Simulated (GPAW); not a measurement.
Crystal: MnNi3.

```
Ni Mn
1.0
     3.59300    0.00000    0.00000
     0.00000    3.59300    0.00000
     0.00000    0.00000    3.59300
Ni Mn
3 1
Direct
  0.50000 0.50000 0.00000
  0.50000 0.00000 0.50000
  0.00000 0.50000 0.50000
  0.00000 0.00000 0.00000
```

Base run:

- Program: GPAW 26.7.0
- Functional: PBEsol
- Potentials or basis: PAW data sets generated in the run's folder for this functional
- Cutoff: 600 eV
- Basis: pw
- k mesh: 6 × 6 × 6
- Occupations: fermi-dirac, width 0.05 eV
- Spin: collinear spin, ferromagnetic start
- Starting moments: [1.0, 1.0, 1.0, 4.0] μB
- Hubbard terms: Mn d U = 3 eV

Its results: pressure -3.2 GPa; net moment 5.44 μB per cell; site moments Ni +0.52; Mn +3.88 μB.

Q: The run is repeated on the same cell with these changes: hubbard terms from Mn d U = 3 eV to Mn d U = 8 eV. What comes out?

A: Pressure 5.5 GPa; net moment 5.86 μB per cell; site moments Ni +0.48; Mn +4.38 μB.

Caveats: the stock nickel data set gives pressures a few GPa off other programs; the U is typed as a test and isn't derived for this compound.

Timing: of two timed runs behind this (PBEsol+U band structure; inputs of 4 atoms), the shorter took 2.1 min of wall time and the longer 2.2 min, on one thread of Intel Xeon 6975P-C (Granite Rapids). The hosts were shared with other jobs.
